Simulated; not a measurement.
The system is ZrO2.

```xyz
12
Lattice="5.2600 0.0000 0.0000 0.0000 5.0680 0.0000 0.0000 0.0000 5.0770" Properties=species:S:1:pos:R:3 pbc="T T T"
Zr    2.7878    3.7148    1.2692
Zr    2.4722    1.3532    3.8077
Zr    0.1578    1.3532    1.2692
Zr    5.1022    3.7148    3.8077
O     3.8345    2.3465    2.5385
O     1.4255    2.7215    0.0000
O     1.2045    2.7215    2.5385
O     4.0555    2.3465    0.0000
O     4.5289    4.7234    2.0003
O     0.7311    0.3446    4.5388
O     1.8989    0.3446    2.0003
O     3.3611    4.7234    4.5388
```

Measurements of this composition are mostly on another form, of space group No. 14.

Base run:

```yaml
Program: an electronic-structure code
Functional: PBE
Potentials_or_basis: built-in PAW
Cutoff: 420 eV
Density_cutoff: 1680 eV
k_mesh: 4 × 4 × 4
Occupations: fermi-dirac, width 0.05 eV
Spin: no spin polarisation
Hubbard_terms: Zr d U = 2 eV
```

Its results: band gap on the k mesh 4.24 eV, indirect (least direct gap 4.36 eV); pressure 8.6 GPa; largest force 0.216 eV/Å.

Question: The run is repeated on the same cell with these changes: hubbard terms from Zr d U = 2 eV to Zr d U = 3 eV. What comes out?

Answer: Band gap on the k mesh 4.43 eV, indirect (least direct gap 4.55 eV); pressure 9.9 GPa; largest force 0.217 eV/Å.

A k mesh can miss the band edges.

Not every run made on this cell is shown here.

Run times: two timed runs behind this (PBE+U single point; inputs of 12 atoms) took 7.4 s of wall time each, on 4 threads of Arm Neoverse V1. Launch command: `dft run input.yaml --threads 4 --pin off --max-ram 11264MiB --backend cpu --events-out ev --progress --plain --runs-dir out`. The hosts were shared with other jobs. The program was a development build.
